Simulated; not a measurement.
## CuPd (Skaergaardite): equation of state with LDA

Crystal: CuPd (Skaergaardite).

```xyz
2
Lattice="2.9880 0.0000 0.0000 0.0000 2.9880 0.0000 0.0000 0.0000 2.9880" Properties=species:S:1:pos:R:3 pbc="T T T"
Pd    1.4940    1.4940    1.4940
Cu    0.0000    0.0000    0.0000
```

| Quantity | Value |
| --- | --- |
| Program | unnamed code |
| Task | equation of state |
| Functional | LDA |
| Potentials or basis | built-in PAW |
| Cutoff | 420 eV |
| Density cutoff | 1680 eV |
| k mesh | 9 × 9 × 9 |
| Occupations | fermi-dirac, width 0.05 eV |
| Spin | no spin polarisation |

```json
{
 "Equilibrium volume": "12.58 Å³/atom (rough: see the caveat)",
 "Bulk modulus": "207 GPa (rough)"
}
```

Energy against volume, from the lowest point:
```
volume (Å³/atom)  energy (meV/atom)
          12.538               0.00
          12.805               2.49
          13.072              11.52
          13.339              26.25
          13.605              45.97
          13.872              70.07
          14.139              97.96
```

All runs of the series together: 32 s on 2 threads of Intel(R) Xeon(R) Processor @ 2.50GHz (Skylake/Cascade Lake), with other jobs on the host.

Caveat: the minimum lies near or beyond the end of the volumes run.
